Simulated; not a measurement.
**H4CSN2: further runs on the relaxed cell**

An exercise on one series of results from a longer session: the logs are not shown, and one member is left open.

Method: DFT PBE+D3(BJ), scalar-relativistic, plane waves, PAW.

## Starting point

The structure is orthorhombic, space group Pnma (No. 62). Conventional cell: a = 7.452 Å, b = 8.577 Å, c = 5.456 Å, α = 90.00°, β = 90.00°, γ = 90.00°. H (site symmetry 1) is surrounded by 1 N at 1.02 Å. H (site symmetry 1) has 1 N at 1.03 Å as nearest neighbours. C (site symmetry m) is surrounded by 2 N at 1.34 Å. Around S (site symmetry m) lie 1 C at 1.72 Å. N (site symmetry 1) has 2 H at 1.02 to 1.03 Å as nearest neighbours.

As a file:

```cif
data_structure
_symmetry_space_group_name_H-M 'Pnma'
_symmetry_Int_Tables_number 62
_cell_length_a 7.4521
_cell_length_b 8.5768
_cell_length_c 5.4559
_cell_angle_alpha 90.000
_cell_angle_beta 90.000
_cell_angle_gamma 90.000
_cell_volume 348.71
loop_
_atom_site_label
_atom_site_type_symbol
_atom_site_symmetry_multiplicity
_atom_site_Wyckoff_symbol
_atom_site_fract_x
_atom_site_fract_y
_atom_site_fract_z
_atom_site_occupancy
H1 H 8 d 0.19922 0.37938 0.57034 1
H2 H 8 d 0.09003 0.48966 0.79940 1
C1 C 4 c 0.08466 0.25000 0.84245 1
S1 S 4 c 0.97440 0.25000 0.12012 1
N1 N 8 d 0.12973 0.38339 0.73175 1
```

This cell was relaxed beforehand with the same method: volume 10.90 Å³/atom, gap on the mesh 3.42 eV.

Set-up of the first run:

The input, input.yaml:

```yaml
crystal:
  lattice:
    - [7.3768333299, 0.0, 0.0]
    - [0.0, 8.4901165955, 0.0]
    - [0.0, 0.0, 5.4007881098]
  atoms:
    - { symbol: H, position: [0.1992222039, 0.3793797269, 0.5703407119] }
    - { symbol: H, position: [0.3007777961, 0.6206202731, 0.0703407119] }
    - { symbol: H, position: [0.6992222039, 0.1206202731, 0.9296592881] }
    - { symbol: H, position: [0.8007777961, 0.8793797269, 0.4296592881] }
    - { symbol: H, position: [0.8007777961, 0.6206202731, 0.4296592881] }
    - { symbol: H, position: [0.6992222039, 0.3793797269, 0.9296592881] }
    - { symbol: H, position: [0.3007777961, 0.8793797269, 0.0703407119] }
    - { symbol: H, position: [0.1992222039, 0.1206202731, 0.5703407119] }
    - { symbol: H, position: [0.0900314555, 0.4896638464, 0.7993961656] }
    - { symbol: H, position: [0.4099685445, 0.5103361536, 0.2993961656] }
    - { symbol: H, position: [0.5900314555, 0.0103361536, 0.7006038344] }
    - { symbol: H, position: [0.9099685445, 0.9896638464, 0.2006038344] }
    - { symbol: H, position: [0.9099685445, 0.5103361536, 0.2006038344] }
    - { symbol: H, position: [0.5900314555, 0.4896638464, 0.7006038344] }
    - { symbol: H, position: [0.4099685445, 0.9896638464, 0.2993961656] }
    - { symbol: H, position: [0.0900314555, 0.0103361536, 0.7993961656] }
    - { symbol: C, position: [0.0846624203, 0.25, 0.8424483829] }
    - { symbol: C, position: [0.4153375797, 0.75, 0.3424483829] }
    - { symbol: C, position: [0.5846624203, 0.25, 0.6575516171] }
    - { symbol: C, position: [0.9153375797, 0.75, 0.1575516171] }
    - { symbol: S, position: [0.9743979505, 0.25, 0.1201152048] }
    - { symbol: S, position: [0.5256020495, 0.75, 0.6201152048] }
    - { symbol: S, position: [0.4743979505, 0.25, 0.3798847952] }
    - { symbol: S, position: [0.0256020495, 0.75, 0.8798847952] }
    - { symbol: "N", position: [0.1297280572, 0.3833903742, 0.7317503272] }
    - { symbol: "N", position: [0.3702719428, 0.6166096258, 0.2317503272] }
    - { symbol: "N", position: [0.6297280572, 0.1166096258, 0.7682496728] }
    - { symbol: "N", position: [0.8702719428, 0.8833903742, 0.2682496728] }
    - { symbol: "N", position: [0.8702719428, 0.6166096258, 0.2682496728] }
    - { symbol: "N", position: [0.6297280572, 0.3833903742, 0.7682496728] }
    - { symbol: "N", position: [0.3702719428, 0.8833903742, 0.2317503272] }
    - { symbol: "N", position: [0.1297280572, 0.1166096258, 0.7317503272] }
basis:
  ecutwfc: 420
kpoints:
  mp_grid: { grid: [4, 4, 4] }
hamiltonian:
  xc: pbe
  dispersion: d3bj
scf:
  occupations: { method: gaussian, width: 0.02 }
output:
  forces: true
  stress: true
  eigenvalues: true
  write_density: true
  write_potential: true
  elf: true
  volumetric_format: npy
relax:
  adjacent_minimum: "off"
  f_tol: 0.01
  max_steps: 30
  cell: { stress_tol: 0.1, fix: [volume] }
```

Launch:

```console
dft run input.yaml --threads 8 --pin off --max-ram 22528MiB --backend cpu --events-out ev --progress --plain --runs-dir out
```

Steps of the session up to this table: The cell scaled to 0.97 of its volume; Point at V/V0 = 1.03; Volume × 0.94; Point at V/V0 = 1.06; Point at V/V0 = 0.91; The cell scaled to 1.10 of its volume; The cell scaled to 0.88 of its volume.

One of the session's tables, all rows but one given; the rest of the session is left out.

It belongs to the step «Equation of state». 

```
volume (Å³/atom)  energy above the lowest point (meV/atom)  pressure (GPa)  gap on the mesh (eV)
           9.590                                       4.4            1.42                  3.20
           9.917                                         ?               ?                     ?
          10.243                                       0.8            0.42                  3.29
          10.570                                       0.2            0.19                  3.35
          10.897                                       0.0           -0.01                  3.42
          11.224                                       0.2           -0.18                  3.50
          11.551                                       0.6           -0.29                  3.58
          11.987                                       1.5           -0.39                  3.68
```

Estimate the missing values for volume (Å³/atom) = 9.917.

Worked estimate for «energy above the lowest point (meV/atom)». A straight line through the neighbours (9.590, 4.4) and (10.243, 0.8) gives 4.4 + (0.8 − 4.4) × (9.917 − 9.590) / (10.243 − 9.590) = 2.6; a parabola fitted to 3 rows on both sides gives 2.2.

As computed: energy above the lowest point (meV/atom): 2.1; pressure (GPa): 0.84; gap on the mesh (eV): 3.25. In «energy above the lowest point (meV/atom)» the line misses by +0.5 and the parabola by +0.1.

Wall-clock times with 32 atoms in the input, where recorded: PBE+D3(BJ) cell relaxation, 46 s; PBE+D3(BJ) fixed-volume relaxation (7 runs), 66 to 90 s each. They ran on 8 threads of Arm Neoverse V1. This isn't a like-for-like benchmark. The hosts were shared, and the program was a development build.
